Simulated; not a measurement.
Runs of the program on CrSBr. The structure is orthorhombic, space group Pmmn (No. 59). Conventional cell: a = 3.540 Å, b = 4.755 Å, c = 8.394 Å, α = 90.00°, β = 90.00°, γ = 90.00°. Br (site symmetry mm2) is surrounded by 2 Cr at 2.51 Å. Around Cr (site symmetry mm2) lie 4 S at 2.39 to 2.42 Å and 2 Br at 2.51 Å. S (site symmetry mm2) has 4 Cr at 2.39 to 2.42 Å as nearest neighbours. The cell is a database's computed one.

```csv
task,level,spin,cell,k mesh,cutoff (eV),points for each segment of the path,gap on the mesh (eV),pressure (GPa),moment (μB),relaxed volume (Å³/atom),largest force (eV/Å)
band structure,r2SCAN,"non-collinear, ferromagnetic start, SOC",as given,6 × 5 × 3,500,14,1.00,0.0,6.00,-,-
relaxation of cell and atoms,revPBE,"collinear, ferromagnetic start",relaxed,8 × 6 × 3,420,-,-,0.0,6.00,(a),-
band structure,r2SCAN,"collinear, ferromagnetic start",as given,8 × 6 × 3,500,14,1.01,0.0,6.00,-,0.01
relaxation of cell and atoms,BLYP,"collinear, ferromagnetic start",relaxed,8 × 6 × 3,420,-,-,0.0,6.00,32.44,-
band structure,BLYP,"collinear, ferromagnetic start",as given,8 × 6 × 3,420,14,(b),3.8,6.00,-,0.34
```

Alike in all rows: potentials or basis built-in PAW; smearing fermi-dirac 0.05 eV.

Problem. Estimate the missing entries.

Solution. (a) 29.89; (b) 0.50.

Caveats: the PAW data sets come from PBE, with cores solved anew for the run's functional, which leaves a small shift of forces and pressure; the magnetic or orbital state may not be the lowest (some runs); the volume moved by over 15 % (some runs); the plane-wave basis is chosen anew once the cell has moved, so the energies of steps on either side of that aren't comparable (some runs); this functional lacks dispersion, which binds the layers, so the pressure and a relaxed spacing across them are unreliable, and here the layers came unbound (some runs).

A k mesh can miss the band edges, and rows without SOC leave out spin-orbit coupling on Br.

Runs at the PBE level aren't shown here.

Wall times with 6 atoms in the input: BLYP band structure, 19 s; r2SCAN band structure, 63 s; revPBE cell relaxation, 88 s; BLYP cell relaxation, 1.8 min; r2SCAN band structure with spin-orbit coupling, 4 min. They ran on 2 threads of AMD EPYC 9R45 (Zen 5) or Intel Xeon 6975P-C (Granite Rapids). Launch command: `dft run input.yaml --threads 2 --pin off --max-ram 5632MiB --backend cpu --events-out ev --progress --plain --runs-dir out`. This isn't a like-for-like benchmark. The hosts were shared, so the times are rough. The program was a development build.
